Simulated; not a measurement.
Here is a calculation.

The input input.yaml:

```yaml
crystal:
  lattice:
    - [1.965109438, 1.134556463, 6.4172648725]
    - [-1.965109438, 1.134556463, 6.4172648725]
    - [0.0, -2.269112926, 6.4172648725]
  atoms:
    - { symbol: As, position: [0.87506653, 0.87506653, 0.87506653] }
    - { symbol: Ga, position: [0.49750896, 0.49750896, 0.49750896] }
    - { symbol: Ga, position: [0.0024443, 0.0024443, 0.0024443] }
    - { symbol: P, position: [0.37498022, 0.37498022, 0.37498022] }
hamiltonian:
  xc: pbe
  pseudopotentials: { kind: paw }
kpoints:
  mp_grid: { grid: [8, 8, 8] }
scf:
  occupations: { method: fixed }
output:
  eigenvalues: true
dielectric:
  method: response
```

Potentials or basis: built-in PAW.

Command:

```bash
$ dft run input.yaml --threads 2 --pin off --max-ram 5632MiB --backend cpu --events-out ev --progress --plain --runs-dir out
```

(1) Estimate the electronic dielectric tensor (diagonal).

(2) What does it give for the Born charges (mean of the diagonal)?

(3) What does it give for the band gap on the k mesh?

Answers

(1) 11.82, 11.82, 11.71.

(2) As -1.99; Ga +2.05, +2.22; P -2.29 e.

(3) 1.00 eV, direct.
